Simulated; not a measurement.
# HoPd (Pm-3m): reference runs

How does HoPd come out in PBE? The cell is run as given.

All numbers are computed with an electronic-structure code; they aren't measurements. Logs are shortened: lines on timing, memory, paths and dates and some standing lists are left out, and cuts for length are marked.

## 1. The crystal as given

Symmetry: Pm-3m, No. 221, cubic system. The conventional cell has a = 3.467 Å, b = 3.467 Å, c = 3.467 Å, α = 90.00°, β = 90.00°, γ = 90.00°. Ho (site symmetry m-3m) is surrounded by 8 Pd at 3.00 Å. Pd (site symmetry m-3m) is surrounded by 8 Ho at 3.00 Å.

## 2. Single point, PBE, collinear spin, ferromagnetic start

Contents of input.yaml:

```yaml
crystal:
  lattice:
    - [3.467, 0.0, 0.0]
    - [0.0, 3.467, 0.0]
    - [0.0, 0.0, 3.467]
  atoms:
    - { symbol: Ho, position: [0.0, 0.0, 0.0], spin: 4.0 }
    - { symbol: Pd, position: [0.5, 0.5, 0.5] }
hamiltonian:
  xc: pbe
  pseudopotentials: { kind: paw }
magnetization:
  spin_polarized: true
kpoints:
  mp_grid: { grid: [8, 8, 8] }
scf:
  occupations: { method: fermi_dirac, width: 0.05 }
output:
  forces: true
  stress: true
  eigenvalues: true
```

Potentials or basis: built-in PAW.

Command:

```
> dft run input.yaml --threads 2 --pin off --max-ram 5120MiB --backend cpu --events-out ev --progress --plain --runs-dir out
```

What it wrote:

```text
Warning: RAYON_NUM_THREADS=2 ignored (pool sized by the plan → 2); use --threads N
Engine: dft, x86_64-unknown-linux-gnu
Pseudopotentials: kind: paw
Pseudopotential: Ho, paw, valence charge 21, recommended cutoff 420 eV (normal), Ho.paw
Pseudopotential: Pd, paw, valence charge 18, recommended cutoff 420 eV (normal), Pd.paw
Functional definition: PBE
  parameter kappa = 0.804
  parameter beta = 0.06672455060314922
  exchange = pbe_x(kappa = kappa, mu = beta*pi^2/3)
  correlation = pbe_c(beta = beta)
Crystal: 2 atoms, lattice volume = 41.674 Å³
Basis set: ecut = 420 eV, 799 PW (Γ), exchange–correlation on 48×48×48 points (8 copies of the dense FFT grid, shifted against one another)
Bands: 26, of which v1, the nominal top of the filled ones, is band 20 counted from 1 (19 counted from 0)
Symmetry: 48 space group operations
Space group: Pm-3m (ITA 221), of the structure as read, at distance tolerance 3.5e-5 Å
Magnetic group: BNS 221.92 (UNI 1594), of the structure as read, at distance tolerance 3.5e-5 Å
k-points: 35 of 512
Non-local potential: Ho, projectors of the file, l = 0: 3, l = 1: 2, l = 2: 2, l = 3: 3
Non-local potential: Pd, projectors of the file, l = 0: 2, l = 1: 2, l = 2: 2, l = 3: 1
PAW form: soft (Blöchl's): semilocal exchange-correlation on the pseudo side does not see the compensation charge
PAW one-centre angular grid: Ho, 590 points (default); XC on 64 Gauss nodes
PAW one-centre angular grid: Pd, 590 points (default); XC on 64 Gauss nodes
Initial density: superposition of atomic densities (chi_scale 0.1, normalization cell, long waves kept (reshape's long-wave potential 0.00 eV rms))
Starting moments: Σ|m| = 4 μB on 1 of 2 sites
Initial wavefunctions: pseudopotential atomic-orbital guess
Functional: x = pbe(κ = 0.804, μ = 0.2195149727645171), c = pbe(β = 0.06672455060314922)
SCF iter   1: F=—  HF=-18325.001606 eV  |F-HF|=—  |Δ(HF+E_count)|=         —  Δρ=2.55e-1 (↑2.55e-1 ↓2.51e-1)  dr2=1.91e2  dr2_m=1.79e-1  M=3.200 μB ∫|m|=3.658 μB  β_m=0.30  ethr=3.10e-3  ⟨swp⟩=5.4  Hψ=7179  notcnv=0
Mixer restart at iter 1: flushing history
preconditioner: auto → Kerker (q_TF=auto, 2.698 Å⁻¹)  [metal: Δε(μ)=0.019 eV  Ē_g=11.043 eV  σ=0.050 eV  W_gap=0.09  n_scr=18 (ndim 8)  ℏωp=31.0 eV  f_vac=0.000  D(μ)=4.87/eV (n_scr^D=80)]
spin=Collinear: Kerker preconditioning applied to the charge; magnetization (m = ρ↑ − ρ↓) channel mixes plain (no charge-response kernel on spin).
SCF iter   2: F=—  HF=-18293.275061 eV  |F-HF|=—  |Δ(HF+E_count)|=    3.17e1  Δρ=2.94e-2 (↑2.81e-2 ↓2.94e-2)  dr2=5.59e-1  dr2_m=1.73e-2  M=3.479 μB ∫|m|=3.530 μB  β_m=0.29  ethr=3.10e-3  ⟨swp⟩=4.0  Hψ=5531  notcnv=0  defer=71
SCF iter   3: F=—  HF=-18292.997580 eV  |F-HF|=—  |Δ(HF+E_count)|=   2.77e-1  Δρ=2.12e-2 (↑2.12e-2 ↓2.02e-2)  dr2=4.51e-1  dr2_m=9.43e-3  M=3.443 μB ∫|m|=3.479 μB  β_m=0.39  ethr=1.43e-3  ⟨swp⟩=4.3  Hψ=4048  notcnv=0  defer=8
SCF iter   4: F=—  HF=-18293.070382 eV  |F-HF|=—  |Δ(HF+E_count)|=   7.28e-2  Δρ=1.09e-2 (↑1.01e-2 ↓1.09e-2)  dr2=1.13e-1  dr2_m=5.60e-3  M=3.436 μB ∫|m|=3.464 μB  β_m=0.50  ethr=1.16e-3  ⟨swp⟩=2.9  Hψ=4003  notcnv=0  defer=23
SCF iter   5: F=—  HF=-18293.259242 eV  |F-HF|=—  |Δ(HF+E_count)|=   1.89e-1  Δρ=7.64e-3 (↑2.49e-3 ↓7.64e-3)  dr2=1.51e-2  dr2_m=4.48e-3  M=3.430 μB ∫|m|=3.491 μB  β_m=0.75  ethr=2.90e-4  ⟨swp⟩=2.9  Hψ=3744  notcnv=0  defer=23
SCF iter   6: F=—  HF=-18293.305718 eV  |F-HF|=—  |Δ(HF+E_count)|=   4.65e-2  Δρ=8.02e-3 (↑1.62e-3 ↓8.02e-3)  dr2=3.19e-2  dr2_m=4.69e-3  M=3.468 μB ∫|m|=3.558 μB  β_m=0.87  ethr=3.86e-5  ⟨swp⟩=2.4  Hψ=3981  notcnv=0  defer=7
[... 37 lines left out ...]
SCF iter  12: F=—  HF=-18293.997338 eV  |F-HF|=—  |Δ(HF+E_count)|=   1.67e-1  Δρ=1.49e-2 (↑1.26e-2 ↓1.49e-2)  dr2=2.37e-1  dr2_m=9.70e-4  M=3.609 μB ∫|m|=3.669 μB  β_m=0.63  ethr=2.31e-6  ⟨swp⟩=5.4  Hψ=17683  notcnv=0  defer=35  recentre
SCF iter  13: F=—  HF=-18293.798481 eV  |F-HF|=—  |Δ(HF+E_count)|=   1.99e-1  Δρ=1.54e-3 (↑2.77e-4 ↓1.54e-3)  dr2=7.92e-4  dr2_m=1.93e-4  M=3.582 μB ∫|m|=3.635 μB  β_m=0.82  ethr=2.31e-6  ⟨swp⟩=5.0  Hψ=17517  notcnv=0  defer=35
SCF iter  14: F=—  HF=-18293.800470 eV  |F-HF|=—  |Δ(HF+E_count)|=   1.99e-3  Δρ=1.17e-3 (↑2.40e-4 ↓1.17e-3)  dr2=6.35e-4  dr2_m=1.08e-4  M=3.573 μB ∫|m|=3.624 μB  β_m=0.91  ethr=2.03e-6  ⟨swp⟩=2.0  Hψ=9365  notcnv=0  defer=35
SCF iter  15: F=—  HF=-18293.800838 eV  |F-HF|=—  |Δ(HF+E_count)|=   3.67e-4  Δρ=5.55e-4 (↑3.96e-4 ↓5.55e-4)  dr2=5.15e-4  dr2_m=7.59e-6  M=3.566 μB ∫|m|=3.617 μB  β_m=0.89  ethr=1.63e-6  ⟨swp⟩=2.0  Hψ=7861  notcnv=0  defer=35
SCF iter  16: F=—  HF=-18293.800817 eV  |F-HF|=—  |Δ(HF+E_count)|=   2.11e-5  Δρ=2.36e-4 (↑2.13e-4 ↓2.36e-4)  dr2=8.48e-5  dr2_m=7.34e-7  M=3.566 μB ∫|m|=3.617 μB  β_m=0.89  ethr=1.32e-6  ⟨swp⟩=2.5  Hψ=7913  notcnv=0  defer=35
SCF iter  17: F=—  HF=-18293.800783 eV  |F-HF|=—  |Δ(HF+E_count)|=   3.31e-5  Δρ=1.10e-4 (↑3.78e-5 ↓1.10e-4)  dr2=2.74e-6  dr2_m=1.89e-6  M=3.568 μB ∫|m|=3.620 μB  β_m=0.95  ethr=2.17e-7  ⟨swp⟩=2.0  Hψ=7143  notcnv=0  defer=35
SCF iter  18: F=—  HF=-18293.800808 eV  |F-HF|=—  |Δ(HF+E_count)|=   2.49e-5  Δρ=2.78e-5 (↑1.36e-5 ↓2.78e-5)  dr2=1.50e-7  dr2_m=5.66e-8  M=3.566 μB ∫|m|=3.618 μB  β_m=0.97  ethr=7.03e-9  ⟨swp⟩=3.3  Hψ=10099  notcnv=0  defer=35
SCF iter  19: F=—  HF=-18293.800811 eV  |F-HF|=—  |Δ(HF+E_count)|=   2.78e-6  Δρ=2.92e-5 (↑1.27e-5 ↓2.92e-5)  dr2=4.04e-7  dr2_m=3.85e-8  M=3.566 μB ∫|m|=3.617 μB  β_m=0.99  ethr=3.86e-10  ⟨swp⟩=2.8  Hψ=9224  notcnv=0  defer=35
SCF iter  20: F=—  HF=-18293.800811 eV  |F-HF|=—  |Δ(HF+E_count)|=   2.55e-7  Δρ=1.09e-5 (↑2.89e-6 ↓1.09e-5)  dr2=4.58e-8  dr2_m=8.61e-9  M=3.566 μB ∫|m|=3.617 μB  β_m=0.99  ethr=3.86e-10  ⟨swp⟩=3.2  Hψ=9032  notcnv=0  defer=35
SCF iter  21: F=—  HF=-18293.800812 eV  |F-HF|=—  |Δ(HF+E_count)|=   4.25e-7  Δρ=6.87e-6 (↑2.16e-6 ↓6.87e-6)  dr2=7.06e-9  dr2_m=3.87e-9  M=3.566 μB ∫|m|=3.617 μB  β_m=1.00  ethr=1.17e-10  ⟨swp⟩=2.1  Hψ=7658  notcnv=0  defer=35
SCF iter  22: F=-18293.800812 eV  HF=-18293.800812 eV  |F-HF|=4.60e-8  |Δ(HF+E_count)|=   1.66e-7  Δρ=5.57e-6 (↑8.48e-7 ↓5.57e-6)  dr2=4.83e-9  dr2_m=2.40e-9  M=3.566 μB ∫|m|=3.617 μB  ethr=1.81e-11  ⟨swp⟩=4.0  Hψ=19998  notcnv=0
SCF 2 converged in 22 iterations: F = -18293.800812 eV  dr2 = 4.83e-9
Symmetry: 2 space group operations
k-points: 260 of 512
Initial density: read from a saved state, or passed on in memory by an earlier SCF of this step, an earlier step, the calling program or the single point that the run made first
Starting moments: Σ|m| = 4 μB on 1 of 2 sites; this step starts from the density that it was given
Initial wavefunctions: those read from a saved state, or passed on in memory by an earlier step or the calling program
iter 1 solved again at ethr=1.24e-11 eV; its pass at ethr=2.56e-6 eV (dr2=4.83e-9 eV) is discarded
SCF iter   1: F=—  HF=-18293.800812 eV  |F-HF|=—  |Δ(HF+E_count)|=         —  Δρ=5.57e-6 (↑8.48e-7 ↓5.57e-6)  dr2=4.83e-9  dr2_m=2.39e-9  M=3.566 μB ∫|m|=3.617 μB  ethr=1.24e-11  ⟨swp⟩=1.0  Hψ=69723  notcnv=0
preconditioner: auto → Kerker (q_TF=auto, 2.698 Å⁻¹)  [metal: Δε(μ)=0.002 eV  Ē_g=9.249 eV  σ=0.050 eV  W_gap=0.01  n_scr=18 (ndim 8)  ℏωp=31.0 eV  f_vac=0.000  D(μ)=4.75/eV (n_scr^D=80)]
spin=Collinear: Kerker preconditioning applied to the charge; magnetization (m = ρ↑ − ρ↓) channel mixes plain (no charge-response kernel on spin).
SCF iter   2: F=—  HF=-18293.800812 eV  |F-HF|=—  |Δ(HF+E_count)|=   5.39e-7  Δρ=1.09e-4 (↑1.15e-5 ↓1.09e-4)  dr2=1.55e-6  dr2_m=1.04e-6  M=3.566 μB ∫|m|=3.617 μB  ethr=2.56e-6  ⟨swp⟩=1.4  Hψ=52290  notcnv=0
SCF iter   3: F=-18293.800817 eV  HF=-18293.800817 eV  |F-HF|=1.66e-8  |Δ(HF+E_count)|=   4.51e-6  Δρ=1.10e-5 (↑4.12e-6 ↓1.10e-5)  dr2=2.56e-8  dr2_m=1.28e-8  M=3.566 μB ∫|m|=3.617 μB  ethr=2.56e-10  ⟨swp⟩=3.0  Hψ=46608  notcnv=0
an SCF along what the orbitals of the run's state read of its open shells (or to have them read: on a GPU, or by another smearing), with 46 of the crystal's symmetry operations given up (260 k-points in place of 35), reached no lower state that the run goes on to. This is no proof of a minimum
SCF converged after 22 iterations
Magnetization: 3.5660 μB (21.2830 up, 17.7170 down)
Absolute magnetization: 3.6110 μB (∫|ρ↑−ρ↓|, with the PAW one-centre terms)
Spin contamination: 0.0352 ħ² per cell (⟨S²⟩ above its minimum at these occupations)
Per-site moments (μB) at R_I (Å): [(3.5722471510886775, 1.2385354059047677), (-0.013928469196319803, 1.2385354059047677)]
Free energy (F): -18293.800812 eV
Harris-Foulkes:  -18293.800812 eV  (|F-HF|=4.60e-8)
Internal energy: -18293.765776 eV  (E = F + TS)
E sigma→0 (E₀):  -18293.783294 eV
Entropy (-TS):   -0.035036 eV (-17.518 meV/atom)
Fermi energy:    16.903624 eV
--- Per-component energies (eV) ---
  E_band       = -102.931548
  E_kinetic    = 887.447242
  E_local      = -5424.228378  (includes V_loc(G=0)·N_el)
  E_nonlocal   = 844.689980
  E_hartree    = 2284.267215
  E_xc         = -364.674648
  E_vxc        = -436.689511  (∫ρ·V_xc dr)
  E_paw        = -10754.771820  (= ΣΔE_a)
  E_vpaw       = -542.681444  (= ΣTr[D̂ρ^β])
  E_aug_tail   = 0.000212  (compensation charges beyond the density's cutoff)
  E_ewald      = -5766.495579
  E_smearing   = -0.035036  (= −TS)
  E_closure    = -0.000000  (closes the sum)
  Σ components = -18293.800812   (vs F -18293.800812, Δ=0.00e0)
--- Forces (eV/Å), atoms counted from 1 ---
  atom   1  Ho    -0.00000000     0.00000000    -0.00000000
  atom   2  Pd     0.00000000    -0.00000000     0.00000000
  max |Σ_I F_I| component: 2.26e-29 eV/Å
--- Stress (GPa, compression-positive) ---
        4.151405      -0.016405      -0.019996
       -0.019996       4.151405      -0.016405
       -0.016405      -0.019996       4.151405
  P = ⅓ Tr σ = 4.1514 GPa (41.514 kbar)
--- Band table (eV; the first three rows and the last of 180) ---
  k-point 0 ↑: bands = ["-67.8049", "-33.5344", "-33.5324", "-33.5324", "-31.2410", "-6.0632", "-6.0508", "-6.0508", "10.5333", "12.5369", "12.5369", "13.6767", "13.6767", "13.6794", "14.0759", "14.0968", "14.1044", "14.1044", "14.6079", "14.6079", "14.6399", "18.7291", "18.7291", "23.0635", "23.0845", "23.0845"]
  k-point 1 ↑: bands = ["-67.8048", "-33.5362", "-33.5332", "-33.5322", "-31.2368", "-6.1271", "-6.0542", "-6.0464", "10.8241", "12.5914", "12.6890", "13.6378", "13.6797", "13.7012", "13.9712", "14.0559", "14.1058", "14.1947", "14.6064", "14.6508", "14.6985", "18.5756", "18.7530", "21.8965", "21.9091", "22.9894"]
  k-point 2 ↑: bands = ["-67.8046", "-33.5429", "-33.5330", "-33.5318", "-31.2267", "-6.2952", "-6.0438", "-6.0357", "11.6283", "12.7204", "13.0671", "13.5518", "13.6811", "13.7737", "13.8658", "13.9751", "14.1160", "14.2777", "14.6113", "14.7378", "14.8283", "18.1848", "18.3819", "20.5717", "20.5833", "22.7769"]
  k-point 89 ↓: bands = ["-67.8073", "-33.5506", "-33.5492", "-33.5492", "-29.6146", "-5.3312", "-5.3255", "-5.3255", "13.5721", "13.5721", "13.5728", "14.8421", "14.8421", "15.9951", "15.9990", "15.9990", "16.1195", "16.3151", "16.3151", "16.8826", "17.6479", "17.7056", "17.7056", "21.2384", "24.9964", "24.9964"]
```

Run time: 2.2 min. Hardware: 2 threads of Intel Xeon at 2.70GHz, shared host; peak memory 1.6 GiB.

What came out:

```
Free energy            : -18293.8008 eV
Pressure               : 4.2 GPa
Band gap on the k mesh : none (metal or under the smearing width)
Net moment             : 3.57 μB per cell
Absolute moment        : 3.61 μB per cell
Site moments           : Ho +3.57; Pd -0.01 μB
```

Caveat: the magnetic or orbital state may not be the lowest; spin-orbit coupling is left out, which moves the levels of the heavy elements; without U or exact exchange the f levels are misplaced, which can close gaps and shift moments and volumes. The state reached can hang on the start; a lower one may exist.
